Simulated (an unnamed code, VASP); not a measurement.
## H4C: VASP beside the unnamed code

```
H C
1.0
    -2.47892    2.47892    2.47892
     2.47892   -2.47892    2.47892
     2.47892    2.47892   -2.47892
H C
4 1
Cartesian
  1.8501 1.8501 -1.8501
  -1.8501 1.8501 1.8501
  1.8501 -1.8501 1.8501
  0.6289 0.6289 0.6289
  0.0000 0.0000 0.0000
```

Alike in both runs: task relaxation of cell and atoms; functional PBE; k mesh 6 × 6 × 6; occupations gaussian, width 0.02 eV; no spin polarisation.

|  | VASP | unnamed code |
| --- | --- | --- |
| version | VASP 6.6.1 | unnamed code |
| potentials or method | VASP PAW PBE potentials, release 64 (H, C) | scalar-relativistic, plane waves, PAW |
| plane-wave cutoff (eV) | 600 | 420 |
| valence electrons in the cell | 8 | 8 |

The unnamed code gave:

```
gap on the k mesh at the Fermi level, each at its own relaxed structure (eV) : 7.63
relaxed volume (Å³/atom)                                                     : 12.54
relaxed cell length with the largest relative difference (Å)                 : 4.335
```

**Question.** Which values does VASP return?

**Answer.** gap on the k mesh at the Fermi level, each at its own relaxed structure (eV): 7.64; relaxed volume (Å³/atom): 12.24; relaxed cell length with the largest relative difference (Å): 4.300.

A k mesh can miss the band edges.

How long it took:

|  | VASP | unnamed code |
| --- | --- | --- |
| wall time | not given | 12 s |
| run on | 1 core | 1 thread |
| processor | Intel Xeon Platinum 8259CL (Skylake/Cascade Lake) | Arm Neoverse N1 |
| launch command | `mpirun -np 1 vasp_std > vasp.out` | `dft run input.yaml --threads 1 --pin off --max-ram 2048MiB --backend cpu --events-out ev --progress --plain --runs-dir out` |

Each time is that of a single run on a shared host, so it is rough. The unnamed code's time covers its whole relaxation, of 6 steps. The unnamed code was a development build. These times show the scale of the cost.
